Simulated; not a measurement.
# ZrS: what the functional changes, part 2 of 2

How much do pressure and electronic structure of ZrS hang on the functional? The cell is held and solved under LDA, PBEsol, r²SCAN. Some runs scale the volume too.

Several functionals; a Materials Project cell. Earlier steps stand in the parts before.

## 6. PBEsol, LAPW

input.yaml reads:

```yaml
crystal:
  lattice:
    - [0.0, 2.623508, 2.623508]
    - [2.623508, 0.0, 2.623508]
    - [2.623508, 2.623508, 0.0]
  atoms:
    - { symbol: Zr, position: [0.0, 0.0, 0.0] }
    - { symbol: S, position: [0.5, 0.5, 0.5] }
kpoints:
  mp_grid: { grid: [11, 11, 11] }
  band_path:
    path:
      - [0.0, 0.0, 0.0]
      - [0.5, 0.0, 0.5]
      - [0.625, 0.25, 0.625]
      - [0.375, 0.375, 0.75]
      - [0.0, 0.0, 0.0]
      - [0.5, 0.5, 0.5]
      - [0.5, 0.25, 0.75]
      - [0.5, 0.0, 0.5]
    npoints: 5
scf:
  occupations: { method: fermi_dirac, width: 0.05 }
hamiltonian:
  xc: pbesol
  pseudopotentials: { kind: all_electron, lapw: { basis_error: 0.0005 } }
output:
  forces: true
  stress: true
  eigenvalues: true
```

Started as:

```sh
dft run input.yaml --threads 1 --pin off --max-ram 2048MiB --backend cpu --events-out ev --progress --plain --runs-dir out
```

The log of the run, shortened:

```text
LAPW: plane waves up to 7.748 Å⁻¹, error target 5.0e-4 eV per atom; small_component_spin mean_spin; S in spheres of 1.188 Å, 14 of its electrons in bands, Dirac shells []; Zr in spheres of 1.436 Å, 28 of its electrons in bands, Dirac shells []
[...]
Pseudopotentials: kind: all_electron
Pseudopotential: Zr, LAPW, valence charge 28, Koelling and Harmon's equation, gaussian nucleus
Pseudopotential: S, LAPW, valence charge 14, Koelling and Harmon's equation, gaussian nucleus
Functional definition: PBEsol
[...]
Crystal: 2 atoms, lattice volume = 36.114 Å³
Basis set: ecut = 228.69864118194067 eV, 283 PW (Γ), exchange–correlation at level 2
Bands: 26, of which v1, the nominal top of the filled ones, is band 21 counted from 1 (20 counted from 0)
Symmetry: 48 space group operations
Space group: Fm-3m (ITA 225), of the structure as read, at distance tolerance 3.3e-5 Å
k-points: 56 of 1331
[...]
the basis was enlarged: its passes take 270.3 KiB over the memory plan, 1 of 1 planned eigensolver slots
[...]
SCF iter   9: F=-108720.482414 eV  HF=-108720.482414 eV  |F-HF|=1.20e-8  |Δ(HF+E_count)|=   4.70e-9  Δρ=5.39e-6  dr2=1.74e-8  ethr=3.09e-10  ⟨swp⟩=2.0  Hψ=4407  notcnv=0
[...]
NSCF: frozen V_eff on 36 k-points
SCF converged after 9 iterations
Free energy (F): -108720.482414 eV
[...]
E sigma→0 (E₀):  -108720.475307 eV
Entropy (-TS):   -0.014215 eV (-7.107 meV/atom)
Fermi energy:    16.125018 eV
[...]
--- Forces (eV/Å), atoms counted from 1 ---
  atom   1  Zr    -0.00000000    -0.00000000    -0.00000000
  atom   2  S      0.00000000     0.00000000     0.00000000
[...]
--- Stress (GPa, compression-positive) ---
       -6.111390       0.000000       0.000000
        0.000000      -6.111390      -0.000000
        0.000000      -0.000000      -6.111390
  P = ⅓ Tr σ = -6.1114 GPa (-61.114 kbar)
--- Band table (eV; the first three rows and the last of 56) ---
[...]
```

Run time: 16 s. Hardware: 1 thread of Arm Neoverse V1, shared host; peak memory 0.34 GiB.

In short: pressure -6.11 GPa; no gap.

## 7. PBEsol, PAW

input.yaml, as its differences from that of step 6:

```diff
@@ -25,3 +25,3 @@
   xc: pbesol
-  pseudopotentials: { kind: all_electron, lapw: { basis_error: 0.0005 } }
+  pseudopotentials: { kind: paw }
 output:
@@ -30 +30,2 @@
   eigenvalues: true
+  efg: { contact_densities: true }
```

Started as:

```sh
dft run input.yaml --threads 1 --pin off --max-ram 2048MiB --backend cpu --events-out ev --progress --plain --runs-dir out
```

The log of the run, shortened:

```text
Zr: output.efg is read without spin–orbit coupling, which moves field gradients at and beside such atoms by some per cent and up to a factor of two; PAW files take it under magnetization.noncollinear and magnetization.spin_orbit
[...]
Pseudopotentials: kind: paw
Pseudopotential: Zr, paw, valence charge 12, recommended cutoff 420 eV (normal)
Pseudopotential: S, paw, valence charge 6, recommended cutoff 420 eV (normal)
Functional definition: PBEsol
[...]
Crystal: 2 atoms, lattice volume = 36.114 Å³
Basis set: ecut = 420 eV, 725 PW (Γ), exchange–correlation on 50×50×50 points (8 copies of the dense FFT grid, shifted against one another)
Bands: 13, of which v1, the nominal top of the filled ones, is band 9 counted from 1 (8 counted from 0)
Symmetry: 48 space group operations
Space group: Fm-3m (ITA 225), of the structure as read, at distance tolerance 3.3e-5 Å
k-points: 56 of 1331
[...]
  atom   1  Zr    -0.00000000     0.00000000    -0.00000000
  atom   2  S      0.00000000    -0.00000000     0.00000000
[...]
--- Stress (GPa, compression-positive) ---
       -6.151161       0.000000       0.000000
        0.000000      -6.151161       0.000000
       -0.000000       0.000000      -6.151161
  P = ⅓ Tr σ = -6.1512 GPa (-61.512 kbar)
--- PAW observables at the nuclei: V_zz in 10²¹ V/m², potentials from the cell's mean, atoms counted from 1 ---
  atom   1  Zr V_zz =    +0.000000   η = 0.0000   by run symmetry: forbidden
            electrostatic potential = -5927.266615 V   contact ρ = 489696.989903 e/Å³
  atom   2  S  V_zz =    -0.000000   η = 0.0000   by run symmetry: forbidden
            electrostatic potential = -1638.948034 V   contact ρ = 19696.517884 e/Å³
--- Band table (eV; the first three rows and the last of 56) ---
  k-point 0: bands = ["-35.3774", "-13.3691", "-13.3691", "-13.3691", "-1.3164", "11.0043", "11.0043", "11.0043", "13.1378", "13.1378", "13.1378", "13.8114", "13.8114", "16.3127", "21.6301", "26.6671", "26.6671"]
[...]
```

Run time: 5 s. Hardware: 1 thread of Arm Neoverse V1, shared host; peak memory 0.36 GiB.

Result: pressure -6.15 GPa; no gap.

## 8. r²SCAN, LAPW

input.yaml, as its differences from that of step 7:

```diff
@@ -24,4 +24,4 @@
 hamiltonian:
-  xc: pbesol
-  pseudopotentials: { kind: paw }
+  xc: r2scan
+  pseudopotentials: { kind: all_electron, lapw: { basis_error: 0.0005 } }
 output:
@@ -30,2 +30 @@
   eigenvalues: true
-  efg: { contact_densities: true }
```

Started as:

```sh
dft run input.yaml --threads 1 --pin off --max-ram 2048MiB --backend cpu --events-out ev --progress --plain --runs-dir out
```

The log of the run, shortened:

```text
LAPW: plane waves up to 7.750 Å⁻¹, error target 5.0e-4 eV per atom; small_component_spin mean_spin; S in spheres of 1.186 Å, 14 of its electrons in bands, Dirac shells []; Zr in spheres of 1.437 Å, 28 of its electrons in bands, Dirac shells []
[...]
Pseudopotentials: kind: all_electron
Pseudopotential: Zr, LAPW, valence charge 28, Koelling and Harmon's equation, gaussian nucleus
Pseudopotential: S, LAPW, valence charge 14, Koelling and Harmon's equation, gaussian nucleus
Functional definition: r2SCAN
[...]
Crystal: 2 atoms, lattice volume = 36.114 Å³
Basis set: ecut = 228.85868686119747 eV, 283 PW (Γ), exchange–correlation at level 3
Bands: 26, of which v1, the nominal top of the filled ones, is band 21 counted from 1 (20 counted from 0)
Symmetry: 48 space group operations
Space group: Fm-3m (ITA 225), of the structure as read, at distance tolerance 3.3e-5 Å
k-points: 56 of 1331
[...]
the basis was enlarged: its passes take 5.4 MiB over the memory plan, 1 of 1 planned eigensolver slots
[...]
SCF iter   9: F=-108812.222950 eV  HF=-108812.222951 eV  |F-HF|=4.34e-9  |Δ(HF+E_count)|=   5.60e-7  Δρ=1.04e-5  dr2=6.20e-8  dr2_τ=9.92e-8  ethr=1.03e-9  ⟨swp⟩=3.0  Hψ=4691  notcnv=0
[...]
NSCF: frozen V_eff on 36 k-points
SCF converged after 9 iterations
Free energy (F): -108812.222950 eV
[...]
E sigma→0 (E₀):  -108812.216112 eV
Entropy (-TS):   -0.013678 eV (-6.839 meV/atom)
Fermi energy:    16.462355 eV
[...]
--- Forces (eV/Å), atoms counted from 1 ---
  atom   1  Zr    -0.00000000    -0.00000000    -0.00000000
  atom   2  S      0.00000000    -0.00000000     0.00000000
[...]
--- Stress (GPa, compression-positive) ---
       -1.666175      -0.000000      -0.000000
       -0.000000      -1.666175       0.000000
       -0.000000       0.000000      -1.666175
  P = ⅓ Tr σ = -1.6662 GPa (-16.662 kbar)
--- Band table (eV; the first three rows and the last of 56) ---
[...]
```

Run time: 21 s. Hardware: 1 thread of Arm Neoverse V1, shared host; peak memory 0.42 GiB.

This run gives: pressure -1.67 GPa; no gap.

## 9. r²SCAN, PAW

input.yaml, as its differences from that of step 8:

```diff
@@ -25,3 +25,3 @@
   xc: r2scan
-  pseudopotentials: { kind: all_electron, lapw: { basis_error: 0.0005 } }
+  pseudopotentials: { kind: paw }
 output:
@@ -30 +30,2 @@
   eigenvalues: true
+  efg: { contact_densities: true }
```

Started as:

```sh
dft run input.yaml --threads 1 --pin off --max-ram 2048MiB --backend cpu --events-out ev --progress --plain --runs-dir out
```

The log of the run, shortened:

```text
Zr: output.efg is read without spin–orbit coupling, which moves field gradients at and beside such atoms by some per cent and up to a factor of two; PAW files take it under magnetization.noncollinear and magnetization.spin_orbit
[...]
Pseudopotentials: kind: paw
Pseudopotential: Zr, paw, valence charge 12, recommended cutoff 500 eV (meta_gga)
Pseudopotential: S, paw, valence charge 6, recommended cutoff 500 eV (meta_gga)
Functional definition: r2SCAN
[...]
Crystal: 2 atoms, lattice volume = 36.114 Å³
Basis set: ecut = 500 eV, 941 PW (Γ), exchange–correlation on 120×120×120 points (64 copies of the dense FFT grid, shifted against one another)
Bands: 13, of which v1, the nominal top of the filled ones, is band 9 counted from 1 (8 counted from 0)
Symmetry: 48 space group operations
Space group: Fm-3m (ITA 225), of the structure as read, at distance tolerance 3.3e-5 Å
k-points: 56 of 1331
[...]
  atom   1  Zr    -0.00000000     0.00000000     0.00000000
  atom   2  S      0.00000000    -0.00000000     0.00000000
[...]
--- Stress (GPa, compression-positive) ---
       -1.684964       0.000000      -0.000000
        0.000000      -1.684964       0.000000
       -0.000000      -0.000000      -1.684964
  P = ⅓ Tr σ = -1.6850 GPa (-16.850 kbar)
--- PAW observables at the nuclei: V_zz in 10²¹ V/m², potentials from the cell's mean, atoms counted from 1 ---
  atom   1  Zr V_zz =    +0.000000   η = 0.0000   by run symmetry: forbidden
            electrostatic potential = -5926.649244 V   contact ρ = 490142.489444 e/Å³
  atom   2  S  V_zz =    -0.000000   η = 0.0000   by run symmetry: forbidden
            electrostatic potential = -1638.861099 V   contact ρ = 19733.426540 e/Å³
--- Band table (eV; the first three rows and the last of 56) ---
  k-point 0: bands = ["-37.0280", "-14.3048", "-14.3048", "-14.3048", "-1.9549", "10.8695", "10.8695", "10.8695", "13.4176", "13.4176", "13.4176", "14.1539", "14.1539", "17.1970", "22.5473", "27.1726", "27.1726"]
[...]
```

Wall time 9.5 s (1 thread of Arm Neoverse V1, shared host); peak memory 0.47 GiB.

This run gives: pressure -1.68 GPa; no gap.

## 10. Comparison

```
                     run  pressure (GPa)  SCF cycles, all passes
               LDA, LAPW           -8.74                       9
                LDA, PAW           -8.78                       6
LDA, LAPW, volume × 0.96           -3.53                       9
 LDA, PAW, volume × 0.96           -3.58                       6
            PBEsol, LAPW           -6.11                       9
             PBEsol, PAW           -6.15                       6
            r²SCAN, LAPW           -1.67                       9
             r²SCAN, PAW           -1.68                       7
```

## 11. Results

This closing draws on all 2 parts.

| quantity | value |
| --- | --- |
| pressure, LDA (LAPW) | -8.74 GPa |
| pressure, PBEsol (LAPW) | -6.11 GPa |
| pressure, r²SCAN (LAPW) | -1.67 GPa |
| pressure, LDA, LAPW, volume × 0.96 | -3.53 GPa |

At the same cell the pressure rises in the order LDA (-8.7 GPa) < PBEsol (-6.1 GPa) < r²SCAN (-1.7 GPa) (LAPW): the lower it is, the smaller the cell that the functional wants. Over the pairs set side by side here (LDA, LDA, PBEsol, r²SCAN), PAW stays within 0.05 GPa of LAPW.
